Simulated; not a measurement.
# SiF4 (database structure): how the settings move a single-point run

Question: which choices in the input matter for SiF4 (database structure)?

Program: an electronic-structure code. Level of theory: reference: DFT r2SCAN, plane waves, PAW, scalar-relativistic, no spin polarisation. These are calculated values, not measurements.

## 1. The system as given

The structure is cubic, space group I-43m (No. 217). The conventional cell has a = 5.345 Å, b = 5.345 Å, c = 5.345 Å, α = 90.00°, β = 90.00°, γ = 90.00°. Around Si (site symmetry -43m) lie 4 F at 1.59 Å. F (site symmetry 3m) has 1 Si at 1.59 Å as nearest neighbours.

Structure file:

```cif
data_structure
_symmetry_space_group_name_H-M 'P 1'
_symmetry_Int_Tables_number 1
_cell_length_a 4.6289
_cell_length_b 4.6289
_cell_length_c 4.6289
_cell_angle_alpha 109.471
_cell_angle_beta 109.471
_cell_angle_gamma 109.471
_cell_volume 76.35
loop_
_atom_site_label
_atom_site_type_symbol
_atom_site_fract_x
_atom_site_fract_y
_atom_site_fract_z
_atom_site_occupancy
Si1 Si 0.00000 0.00000 0.00000 1
F1 F 0.34400 0.34400 0.34400 1
F2 F 0.65600 0.00000 0.00000 1
F3 F 0.00000 0.00000 0.65600 1
F4 F 0.00000 0.65600 0.00000 1
```

## 2. Baseline

input.yaml

```yaml
crystal:
  lattice:
    - [-2.6725157, 2.6725157, 2.6725157]
    - [2.6725157, -2.6725157, 2.6725157]
    - [2.6725157, 2.6725157, -2.6725157]
  atoms:
    - { symbol: Si, position: [0.0, 0.0, 0.0] }
    - { symbol: F, position: [0.344, 0.344, 0.344] }
    - { symbol: F, position: [0.656, 0.0, 0.0] }
    - { symbol: F, position: [0.0, 0.0, 0.656] }
    - { symbol: F, position: [0.0, 0.656, 0.0] }
  symmetry: { tolerance: 0.0003 }
kpoints:
  mp_grid: { grid: [5, 5, 5], shift: [0, 0, 0] }
magnetization:
  spin_polarized: false
scf:
  occupations: { method: fermi_dirac }
hamiltonian:
  pseudopotentials: { kind: paw }
  xc: r2scan
basis:
  ecutwfc: 500
output:
  forces: true
  stress: true
  eigenvalues: true
```

Run with:

```bash
dft run input.yaml --threads 1 --pin off --max-ram 2560MiB --backend cpu --events-out ev --progress --plain --runs-dir out
```

## 3. Changing settings: starting moments, spin_polarized true

input.yaml

```yaml
crystal:
  lattice:
    - [-2.6725157, 2.6725157, 2.6725157]
    - [2.6725157, -2.6725157, 2.6725157]
    - [2.6725157, 2.6725157, -2.6725157]
  atoms:
    - { symbol: Si, position: [0.0, 0.0, 0.0], spin: 0.2 }
    - { symbol: F, position: [0.344, 0.344, 0.344], spin: 0.2 }
    - { symbol: F, position: [0.656, 0.0, 0.0], spin: 0.2 }
    - { symbol: F, position: [0.0, 0.0, 0.656], spin: 0.2 }
    - { symbol: F, position: [0.0, 0.656, 0.0], spin: 0.2 }
  symmetry: { tolerance: 0.0003 }
kpoints:
  mp_grid: { grid: [5, 5, 5], shift: [0, 0, 0] }
magnetization:
  spin_polarized: true
scf:
  occupations: { method: fermi_dirac }
hamiltonian:
  pseudopotentials: { kind: paw }
  xc: r2scan
basis:
  ecutwfc: 500
output:
  forces: true
  stress: true
  eigenvalues: true
```

## 4. Variant: occupations.method gaussian, occupations.width 0.2, xc pbe

input.yaml, as its differences from that of step 2:

```diff
@@ -17,6 +17,6 @@
 scf:
-  occupations: { method: fermi_dirac }
+  occupations: { method: gaussian, width: 0.2 }
 hamiltonian:
   pseudopotentials: { kind: paw }
-  xc: r2scan
+  xc: pbe
 basis:
```

## 5. Variant: xc revpbe, ecutwfc 800 eV, accuracy medium

input.yaml, as its differences from that of step 2:

```diff
@@ -20,5 +20,5 @@
   pseudopotentials: { kind: paw }
-  xc: r2scan
+  xc: revpbe
 basis:
-  ecutwfc: 500
+  ecutwfc: "800 eV"
 output:
@@ -27 +27,2 @@
   eigenvalues: true
+accuracy: medium
```

## 6. Changing settings: symmetry.detect false, xc pbe, tolerance left out

input.yaml, as its differences from that of step 2:

```diff
@@ -11,3 +11,3 @@
     - { symbol: F, position: [0.0, 0.656, 0.0] }
-  symmetry: { tolerance: 0.0003 }
+  symmetry: { detect: false }
 kpoints:
@@ -20,3 +20,3 @@
   pseudopotentials: { kind: paw }
-  xc: r2scan
+  xc: pbe
 basis:
@@ -27 +27,5 @@
   eigenvalues: true
+  write_density: true
+  write_potential: true
+  elf: true
+  volumetric_format: npy
```

**Question.** What will these runs give? Wanted: for each run, ending; energy change; pressure; gap; force.

As calculated:

```tsv
run	ending	energy change	pressure (GPa)	gap (eV)	force (eV/Å)	cycles	time
reference	converged	0	-5.2	8.56	1.22	7	3 s
1: starting moments, spin_polarized true	converged	0.0 meV/atom	-5.2	8.56	1.22	15	11 s
2: occupations.method gaussian, occupations.width 0.2, xc pbe	converged	not comparable	-1.2	7.62	0.66	6	1.1 s
3: xc revpbe, ecutwfc 800 eV, accuracy medium	converged	not comparable	0.9	7.86	0.54	6	2.5 s
4: symmetry.detect false, xc pbe, tolerance left out	converged	not comparable	-1.2	7.62	0.66	6	8.6 s
```

Times don't compare one to one where runs were asked for different outputs or read a saved state (see the inputs); cycles may leave out searches for a lower state.

Residual by cycle in the longest SCF loop of each run; runs are numbered as in the table. The quantity is the density residual dr2, in eV.

```tsv
cycle	reference	run 1	run 2	run 3	run 4
1	0.0582	2.92	1.3e-4	0.00707	1.3e-4
2	0.00781	0.771	4.5e-5	6.7e-4	4.6e-5
4	1.6e-5	0.00184	1.0e-6	2.4e-6	1.2e-6
5	3.4e-6	4.9e-4	2.3e-7	9.0e-8	3.2e-7
6	1.4e-7	2.7e-5	5.2e-9	3.6e-9	5.6e-9
7	6.8e-10	6.9e-6	-	-	-
9	-	1.4e-6	-	-	-
10	-	2.3e-8	-	-	-
11	-	1.1e-7	-	-	-
12	-	8.3e-10	-	-	-
14	-	8.8e-11	-	-	-
15	-	9.6e-13	-	-	-
```

«starting moments, spin_polarized true» leaves the energy as it was.

These are semilocal Kohn-Sham gaps, which aren't the measured quantity. Such gaps usually fall short of the measured ones.

Time and hardware: 5 timed runs behind this (inputs of 5 atoms) took 1.1 to 11 s of wall time each (median 3 s), on one thread of Intel Xeon 6975P-C (Granite Rapids). The hosts were shared, and the program was a development build.
